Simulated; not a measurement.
input.yaml

```yaml
crystal:
  lattice:
    - [-1.9707827043, 1.9747139974, 1.6043491087]
    - [1.9747139974, -1.9707827043, 1.6043491087]
    - [1.968038674, 1.968038674, -1.599583721]
  atoms:
    - { symbol: Pa, position: [0.0, 0.0, 0.0] }
hamiltonian:
  xc: pbe
  pseudopotentials:
    kind: paw
    paw:
      Pa: "pseudopotentials/Pa.paw"
basis:
  ecutwfc: 420
  fft_grid_basis: typed
kpoints:
  mp_grid: { grid: [13, 13, 11], shift: [0, 0, 0] }
magnetization:
  spin_polarized: false
scf:
  occupations: { method: fermi_dirac, width: 0.03 }
  lower_state_search: "off"
output:
  stress: true
```

Output

```
band count auto-derived: 16 (N_el = 13.0; filled up to band 7; 11 by the electrons, moments and atoms)
Engine: dft, x86_64-unknown-linux-gnu
Pseudopotentials: kind: paw
Pseudopotential: Pa, paw, valence charge 13, recommended cutoff 420 eV (normal) 
Functional definition: PBE
  parameter kappa = 0.804
  parameter beta = 0.06672455060314922
  exchange = pbe_x(kappa = kappa, mu = beta*pi^2/3)
  correlation = pbe_c(beta = beta)
Crystal: 1 atoms, lattice volume = 24.940 Å³
Basis set: ecut = 420 eV, 513 PW (Γ)
Bands: 16, of which v1, the nominal top of the filled ones, is band 7 counted from 1 (6 counted from 0)
Symmetry: 4 space group operations
Space group: C2/m (ITA 12), of the structure as read, at distance tolerance 2.9e-5 Å
k-points: 504 of 1859
Non-local potential: Pa, projectors of the file, l = 0: 3, l = 1: 2, l = 2: 2, l = 3: 3
PAW form: soft (Blöchl's): semilocal exchange-correlation on the pseudo side does not see the compensation charge
PAW one-centre angular grid: Pa, 590 points (default); XC on 64 Gauss nodes
Initial density: superposition of atomic densities (neutral atoms: chi_scale 0, normalization atom), corrected by the library's trained network
Initial wavefunctions: pseudopotential atomic-orbital guess
Functional: x = pbe(κ = 0.804, μ = 0.2195149727645171), c = pbe(β = 0.06672455060314922)
SCF iter   1: F=—  HF=-13647.805475 eV  |F-HF|=—  |Δ(HF+E_count)|=         —  Δρ=1.12e-2  dr2=1.02e-2  ethr=1.77e-3  ⟨swp⟩=6.0  Hψ=43940  notcnv=0  defer=33
SCF iter   2: F=—  HF=-13647.810071 eV  |F-HF|=—  |Δ(HF+E_count)|=   4.60e-3  Δρ=6.71e-3  dr2=4.31e-3  ethr=7.82e-5  ⟨swp⟩=2.0  Hψ=14569  notcnv=0  defer=438
SCF iter   3: F=—  HF=-13647.811931 eV  |F-HF|=—  |Δ(HF+E_count)|=   1.86e-3  Δρ=4.70e-4  dr2=5.85e-5  ethr=3.31e-5  ⟨swp⟩=2.9  Hψ=12916  notcnv=0  defer=438
SCF iter   4: F=—  HF=-13647.811926 eV  |F-HF|=—  |Δ(HF+E_count)|=   5.20e-6  Δρ=2.00e-4  dr2=9.26e-6  ethr=4.50e-7  ⟨swp⟩=2.7  Hψ=10404  notcnv=0  defer=438
iter 5 did not close the SCF: its close was put off for the readings that it lacked (scf_convergence_deferred on its scf_iter line)
SCF iter   5: F=-13647.811922 eV  HF=-13647.811922 eV  |F-HF|=4.81e-9  |Δ(HF+E_count)|=   3.37e-6  Δρ=2.33e-5  dr2=5.43e-8  ethr=7.12e-8  ⟨swp⟩=2.3  Hψ=10162  notcnv=0  defer=438
SCF iter   6: F=-13647.811922 eV  HF=-13647.811922 eV  |F-HF|=1.14e-9  |Δ(HF+E_count)|=   1.72e-8  Δρ=2.98e-6  dr2=1.93e-9  ethr=4.17e-10  ⟨swp⟩=2.2  Hψ=24208  notcnv=0
SCF 1 converged in 6 iterations: F = -13647.811922 eV  dr2 = 1.93e-9
SCF converged after 6 iterations
Free energy (F): -13647.811922 eV
Harris-Foulkes:  -13647.811922 eV  (|F-HF|=1.14e-9)
Internal energy: -13647.803765 eV  (E = F + TS)
E sigma→0 (E₀):  -13647.807843 eV
Entropy (-TS):   -0.008158 eV (-8.158 meV/atom)
Fermi energy:    20.066237 eV
--- Per-component energies (eV) ---
  E_band       = 62.303043
  E_kinetic    = 251.606965
  E_local      = -285.398134  (includes V_loc(G=0)·N_el)
  E_nonlocal   = 189.983011
  E_hartree    = 93.492399
  E_xc         = -236.513897
  E_vxc        = -180.408410  (∫ρ·V_xc dr)
  E_paw        = -12460.205100  (= ΣΔE_a)
  E_vpaw       = -100.465013  (= ΣTr[D̂ρ^β])
  E_aug_tail   = 0.000003  (compensation charges beyond the density's cutoff)
  E_ewald      = -1200.769012
  E_smearing   = -0.008158  (= −TS)
  E_closure    = 0.000000  (closes the sum)
  Σ components = -13647.811922   (vs F -13647.811922, Δ=0.00e0)
--- Stress (GPa, compression-positive) ---
       -0.705739      -0.054346       0.206298
       -0.054346      -0.705739       0.206298
        0.206294       0.206294      -0.321351
  P = ⅓ Tr σ = -0.5776 GPa (-5.776 kbar)
```

Launched by

```sh
dft run input.yaml --threads 1 --pin off --max-ram 3584MiB --backend cpu --events-out ev --progress --plain --runs-dir out
```

On 1 thread of Intel(R) Xeon(R) Platinum 8259CL CPU @ 2.50GHz (Skylake/Cascade Lake) (shared host) this took about 11 s of wall time and 11 s of CPU time.
